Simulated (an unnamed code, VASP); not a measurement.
Given: the input of a run of the unnamed code on CuO.

File input.yaml:

```yaml
crystal:
  lattice:
    - [0.18960382, -2.17228837, -2.0431441]
    - [-2.01972352, 0.10629521, -1.95983549]
    - [2.38320037, 2.28583939, -4.38944304]
  atoms:
    - { symbol: Cu, position: [0.45623224, 0.53068563, 0.48541174] }
    - { symbol: Cu, position: [0.97428428, 0.98586739, 0.0243612] }
    - { symbol: O, position: [0.80166267, 0.74472112, 0.73928024] }
    - { symbol: O, position: [0.26782081, 0.23872587, 0.25094681] }
hamiltonian:
  xc: pbe
  pseudopotentials: { kind: paw }
kpoints:
  mp_grid: { grid: [10, 10, 5] }
scf:
  occupations: { method: fermi_dirac, width: 0.05 }
output:
  forces: true
  stress: true
  eigenvalues: true
```

Potentials or basis: unnamed-code PAW.

Launch:

```console
$ dft run input.yaml --threads 2 --pin off --max-ram 5632MiB --backend cpu --events-out ev --progress --plain --runs-dir out
```

Task: Translate it to VASP 6.6.1. Potentials there: VASP PAW PBE potentials, release 64 (Cu, O).

Result: As run (the cutoff follows the program's own potentials):

The input INCAR:

```
ALGO = Normal ; EDIFF = 1E-7
ENCUT = 520 ; GGA = PE
ISIF = 2 ; ISMEAR = -1
LASPH = T ; LCHARG = F
LREAL = F ; LWAVE = F
NBANDS = 25 ; NELM = 100
PREC = Accurate ; SIGMA = 0.05
```

KPOINTS

```
k-points
0
Gamma
  10 10 5
```

File POSCAR:

```
CuO
1.0
    0.1896038200     -2.1722883700     -2.0431441000
   -2.0197235200      0.1062952100     -1.9598354900
    2.3832003700      2.2858393900     -4.3894430400
Cu O
2 2
Direct
    0.4562322400      0.5306856300      0.4854117400
    0.9742842800      0.9858673900      0.0243612000
    0.8016626700      0.7447211200      0.7392802400
    0.2678208100      0.2387258700      0.2509468100
```

Potentials or basis: VASP PAW PBE potentials, release 64 (Cu, O).

Launch:

```bash
$ cat potpaw_PBE.64/Cu/POTCAR potpaw_PBE.64/O/POTCAR > POTCAR
$ mpirun -np 1 vasp_std > vasp.out
```

Both were run:

|  | VASP | unnamed code | unnamed code less VASP |
| --- | --- | --- | --- |
| gap on the k mesh at the Fermi level (eV) | none | none | - |
| pressure (GPa) | -3.3 | -3.6 | -0.31 |
| largest component of the traceless stress (GPa) | 7.76 | 7.77 | 0.000 |
| rms of the force components (eV/Å) | 0.707 | 0.692 | -0.0147 |

Atom by atom the forces differ by 0.019 eV/Å (rms over components). A gap of «none» marks a metal or a gap that the smearing closes. The functional is the same, so the differences come from potentials, cutoffs and numerics. The two sets of potentials don't hold the same shells in valence.

Caveats: the run has no spin polarisation; semilocal functionals often make such compounds metallic where correlation or magnetic order opens a gap, which also shifts bond lengths; forces of over 1 eV/Å show positions far from the minimum, so gaps and moduli don't describe the material at rest; the pressure holds a Pulay correction of +0.7 GPa for the finite cutoff (unnamed code).

Cost of the runs:

|  | unnamed code | VASP |
| --- | --- | --- |
| wall time | 28 s | not given |
| run on | 2 threads | 1 core |
| processor | AMD EPYC (Zen 3) | Intel Xeon 6975P-C (Granite Rapids) |
| launch command | `dft run input.yaml --threads 2 --pin off --max-ram 5632MiB --backend cpu --events-out ev --progress --plain --runs-dir out` | `mpirun -np 1 vasp_std > vasp.out` |

Each time is that of a single run on a host shared with other jobs, which can slow it. A run may also have computed things that aren't shown. The unnamed code was a development build. These times show the scale of the cost.
